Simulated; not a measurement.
This script for a comparison of functionals at one structure of AlRu, space group Pm-3m with the program, Python API holds a mistake.

Script `xc_alru.py`:
```python
"""One structure of AlRu under several functionals."""

import dft as az
import pandas as pd

lattice = az.Lattice.of(
    (2.9916, 0.0, 0.0),
    (0.0, 2.9916, 0.0),
    (0.0, 0.0, 2.9916),
)
sites = [
    ("Al", (0.0, 0.0, 0.0)),
    ("Ru", (0.5, 0.5, 0.5)),
]
crystal = az.Crystal(lattice=lattice)
for symbol, position in sites:
    crystal = crystal.atom(symbol, position)

job = crystal.calculation()
job = job.pseudopotentials("paw")
job = job.basis(16 * az.Ha)
job = job.kpoints(9)
job = job.stress()

rows = []
for value in ["r2scan", "blyp", "revpbe"]:
    r = job.functional(value).run().report
    rows.append((value, r["free_energy_ev"] / len(r["lattice"]["sites"]), r["n_iterations"], sum(r["stress_gpa"][i][i] for i in range(3)) / 3, r["n_kpoints"]))

table = pd.DataFrame(rows, columns=["functional", "F/atom (eV)", "iterations", "P (GPa)", "k-points"])
print(table.round(5).to_string(index=False))
```

```console
$ python xc_alru.py
Traceback (most recent call last):
  File "xc_alru.py", line 27, in <module>
    r = job.functional(value).run().report
        ~~~~~~~~~~~~~~~~~~~~~~~~~^^
  ...
dft.RefusalError: YAML parse error: `scf.occupations.method` is required: fixed only where the cell keeps a band gap throughout the run, explicit beside scf.occupations.values (under evaluate: without them), else a smearing such as fermi_dirac (scf.occupations.width is optional; its entry in the input reference gives the default)
```
(Library frames cut from the traceback.)

What is wrong, and how is it mended?

The fault: the occupations aren't stated. The correction:

```diff
--- before
+++ after
@@ -21,2 +21,3 @@
 job = job.basis(16 * az.Ha)
+job = job.occupations(az.OccupationsMethod.COLD, width=0.1)
 job = job.kpoints(9)
```

After the fix:

Output of `python xc_alru.py`:
```text
DeckWarning: basis.ecutwfc = 435.382179935808 eV is below the records' recommended 500 eV, and the density's cutoff is lower with it unless basis.ecutrho_ratio is high enough to keep the records' density cutoff: compare with a run at a higher cutoff
functional  F/atom (eV)  iterations  P (GPa)  k-points
    r2scan  -3216.26351           6 -2.12244        35
      blyp  -3217.11462           6  9.05774        35
    revpbe  -3212.37710           5  5.12063        35
```
(Warnings from the package without file and line.)

Reading the output:
- The cutoff lies under the one recommended for these potentials in some of the runs.
- Under the recommended cutoff a pressure can be off by several GPa, even in sign.
- BLYP can be off by several per cent in the lattices of metals, and by several GPa in the pressure at a fixed cell.
- The mesh is modest for a metal, so energies can be off by several to tens of meV an atom and pressures by half a GPa or more; differences at equal mesh fare better.
- Pressure is positive in compression.
- The starting cell is as deposited in a crystallographic database; the results hold for this polymorph, which needn't be the stable one.
- Total energies of different functionals can't be compared; pressures, moments and gaps at this one structure can.
- Finished in 5.7 s on 1 thread of Arm Neoverse V1, with other jobs on the host, peak memory 0.44 GiB.
